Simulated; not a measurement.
## CsCdBr3, settings compared

Run with:

```bash
dft run input.yaml --threads 1 --pin off --max-ram 2560MiB --backend cpu --events-out ev --progress --plain --runs-dir out
```

Input:

```yaml
crystal:
  lattice:
    - [7.958796, 0.0, 0.0]
    - [-3.979398, 6.892524, 0.0]
    - [0.0, 0.0, 6.809676]
  atoms:
    - { symbol: Cs, position: [0.6667, 0.3333, 0.25] }
    - { symbol: Cs, position: [0.3334, 0.6667, 0.75] }
    - { symbol: Br, position: [0.1667, 0.8333, 0.25] }
    - { symbol: Br, position: [0.3334, 0.1667, 0.75] }
    - { symbol: Br, position: [0.1667, 0.3334, 0.25] }
    - { symbol: Br, position: [0.8333, 0.1667, 0.75] }
    - { symbol: Br, position: [0.6666, 0.8333, 0.25] }
    - { symbol: Br, position: [0.8333, 0.6666, 0.75] }
    - { symbol: Cd, position: [0.0, 0.0, 0.0] }
    - { symbol: Cd, position: [0.0, 0.0, 0.5] }
  symmetry: { tolerance: 0.0003 }
kpoints:
  mp_grid: { grid: [3, 3, 3], shift: [0, 0, 0] }
magnetization:
  spin_polarized: false
scf:
  occupations: { method: fermi_dirac }
hamiltonian:
  pseudopotentials: { kind: paw }
  xc: pbe
basis:
  ecutwfc: 420
output:
  forces: true
  stress: true
  eigenvalues: true
```

Origin of the cell: a database entry, scaled a little.

The smearing width isn't typed, so it takes its default of 0.1 eV.

Output of this run (shortened):

```
Warning: the atoms were moved onto the symmetric positions of the space group found under crystal.symmetry.tolerance 3.0e-4 (fractional; no operation is sought that the atoms, as they stand i […]
Pseudopotentials: kind: paw
Pseudopotential: Cs, paw, valence charge 9, recommended cutoff 420 eV (normal), Cs.paw
Pseudopotential: Br, paw, valence charge 7, recommended cutoff 420 eV (normal), Br.paw
Pseudopotential: Cd, paw, valence charge 20, recommended cutoff 420 eV (normal), Cd.paw
Functional definition: PBE
  exchange = pbe_x(kappa = kappa, mu = beta*pi^2/3)
  correlation = pbe_c(beta = beta)
Crystal: 10 atoms, lattice volume = 373.553 Å³
Basis set: ecut = 420 eV, 7289 PW (Γ), exchange–correlation on 108×108×96 points (8 copies of the dense FFT grid, shifted against one another)
Bands: 60, of which v1, the nominal top of the filled ones, is band 50 counted from 1 (49 counted from 0)
Symmetry: 24 space group operations
[… 8 lines left out …]
Initial density: superposition of atomic densities (neutral atoms: chi_scale 0, normalization atom), corrected by the library's trained network
Functional: x = pbe(κ = 0.804, μ = 0.219515), c = pbe(β = 0.066725)
SCF iter   1: F=—  HF=-44562.319527 eV  Δρ=5.36e-4  dr2=2.12e-3
SCF iter   2: F=—  HF=-44562.323156 eV  Δρ=3.16e-4  dr2=9.64e-4  defer=1
SCF iter   3: F=—  HF=-44562.323102 eV  Δρ=2.09e-4  dr2=3.18e-4
SCF iter   4: F=—  HF=-44562.323220 eV  Δρ=6.64e-5  dr2=1.91e-5
SCF iter   5: F=—  HF=-44562.323461 eV  Δρ=4.12e-5  dr2=2.59e-5
SCF iter   6: F=—  HF=-44562.323456 eV  Δρ=2.23e-5  dr2=8.13e-6
SCF iter   7: F=—  HF=-44562.323454 eV  Δρ=3.50e-6  dr2=1.65e-7
SCF iter   8: F=-44562.323454 eV  HF=-44562.323454 eV  Δρ=9.28e-7  dr2=1.81e-8
SCF 1 converged in 8 iterations: F = -44562.323454 eV  dr2 = 1.81e-8
SCF converged after 8 iterations
Free energy (F): -44562.323454 eV
Harris-Foulkes:  -44562.323454 eV  (|F-HF|=1.31e-8)
Internal energy: -44562.323453 eV  (E = F + TS)
E sigma→0 (E₀):  -44562.323454 eV
Entropy (-TS):   -0.000001 eV (-0.000 meV/atom)
Fermi energy:    4.171878 eV
--- Per-component energies (eV) ---
  E_band       = -1372.762029
  E_kinetic    = 2089.704925
  E_local      = -13151.969736  (includes V_loc(G=0)·N_el)
  E_nonlocal   = 551.399849
  E_hartree    = 5824.261993
  E_xc         = -2286.102006
  E_vxc        = -1313.460704  (∫ρ·V_xc dr)
  E_paw        = -31783.338230  (= ΣΔE_a)
  E_vpaw       = -1196.970138  (= ΣTr[D̂ρ^β])
  E_aug_tail   = 0.000025  (compensation charges beyond the density's cutoff)
  E_ewald      = -5806.280273
  E_smearing   = -0.000001  (= −TS)
  Σ components = -44562.323454   (vs F -44562.323454, Δ=0.00e0)
--- Forces (eV/Å), atoms counted from 1 ---
  atom   1  Cs    -0.000000     0.000000     0.000000
  atom   2  Cs    -0.000000    -0.000000     0.000000
  atom   3  Br    -0.279274     0.161239     0.000000
[… 2 lines left out …]
  atom   6  Br     0.279274    -0.161239     0.000000
  atom   7  Br     0.279274     0.161239     0.000000
  atom   8  Br     0.000000     0.322478     0.000000
  atom   9  Cd    -0.000000     0.000000    -0.000000
  atom  10  Cd    -0.000000     0.000000     0.000000
  max |Σ_I F_I| component: 1.67e-16 eV/Å
--- Stress (GPa, compression-positive) ---
       -0.861386       0.000000       0.000000
        0.000000      -0.861386       0.000000
        0.000000       0.000000      -0.351265
  P = ⅓ Tr σ = -0.6913 GPa (-6.913 kbar)
```

The same input was run again with these changes:

1. `scf.lower_state_search` default → standard; `hamiltonian.dispersion` default → d3bj; `scf.occupations.method` fermi_dirac → cold; `scf.occupations.width` default → 0.025
2. `basis.ecutwfc` 420 → "700 eV"
3. `scf.mixing.algorithm` default → broyden; `scf.mixing.beta` default → 0.1; `scf.mixing.ndim` default → 2
4. `scf.convergence.dr2_threshold` default → 1.0e-20; `scf.max_iter` default → 80

```
 run        end  SCF iterations  P (GPa)  max force component (eV/Å)  gap on mesh (eV)  moment (μB)  ΔE(σ→0) (meV/atom)
base  converged               8    -0.69                       0.322              2.75            –                   0
   1  converged               7    -1.63                       0.339              2.75            –                   –
   2  converged               7    -0.69                       0.323              2.75            –               -1.00
   3  converged              14    -0.69                       0.322              2.75            –                0.00
   4  converged              17    -0.69                       0.322              2.75            –                0.00
```

Energies are compared only where functional, datasets, charge and starting cell are the same.

The base run took 5.2 s on 1 thread of Intel(R) Xeon(R) 6975P-C (Granite Rapids), with other jobs on the host, peak memory 0.61 GiB, from the program's own first density.
